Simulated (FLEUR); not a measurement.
LaBi: single point with PBE

The system is LaBi.

```
Bi La
1.0
     0.00000    3.28250    3.28250
     3.28250    0.00000    3.28250
     3.28250    3.28250    0.00000
Bi La
1 1
Cartesian
  3.2264 3.2087 3.2929
  0.0027 0.0030 0.0284
```

The cell isn't the ideal one: atoms moved at random, drawn with an rms of 0.05 Å.

```json
{
  "Program": "FLEUR MaX-R8.1 (later development tree)",
  "Task": "single point",
  "Functional": "PBE",
  "Potentials or basis": "all-electron",
  "Basis": "FLAPW",
  "Kmax": "4.1 1/bohr",
  "k mesh": "7 × 7 × 7",
  "Occupations": "fermi-dirac, width 0.05 eV",
  "Spin": "no spin polarisation"
}
```

```
Largest force                                         : 0.370 eV/Å
Band gap on the k mesh                                : none (metal or under the smearing width)
Valence electrons inside the program's atomic spheres : Bi 19.12; La 8.24 (radii Bi 2.66, La 2.66 bohr)
```

Forces on the atoms (eV/Å):
```
Bi   0.221  0.289  0.067
La  -0.221 -0.289 -0.067
```

Levels at points of the mesh, in eV from the Fermi level:
| k point | band 13 | band 14 | band 15 | band 16 | band 17 | band 18 | band 19 | band 20 |
| --- | --- | --- | --- | --- | --- | --- | --- | --- |
| (0.00, 0.00, 0.00) | -10.47 | 0.21 | 0.21 | 0.23 | 1.23 | 1.26 | 1.27 | 1.76 |

Core levels (eV from the Fermi level):
| atom | levels |
| --- | --- |
| 1 Bi | 1s1/2 -90518.9, 2s1/2 -16244.9, 2p1/2 -15605.1, 2p3/2 -13284.9, 3s1/2 -3917.0, 3p1/2 -3628.5, 3p3/2 -3109.0, 4s1/2 -895.2, 3d3/2 -2637.5, 3d5/2 -2527.3, 4p1/2 -769.8, 4p3/2 -641.8, 5s1/2 -152.1, 4d3/2 -438.2, 4d5/2 -414.3, 4f5/2 -150.2, 4f7/2 -144.7 |
| 2 La | 1s1/2 -38713.3, 2s1/2 -6154.6, 2p1/2 -5803.8, 2p3/2 -5390.7, 3s1/2 -1311.1, 3p1/2 -1163.2, 3p3/2 -1082.7, 4s1/2 -259.4, 3d3/2 -823.9, 3d5/2 -806.7, 4p1/2 -205.1, 4p3/2 -187.9, 4d3/2 -98.8, 4d5/2 -95.9 |

Run time: 31 min on 1 thread of Arm Neoverse V1, with other jobs on the host, peak memory 0.3 GiB.

Caveat: spin-orbit coupling is left out, which moves the levels of the heavy elements.
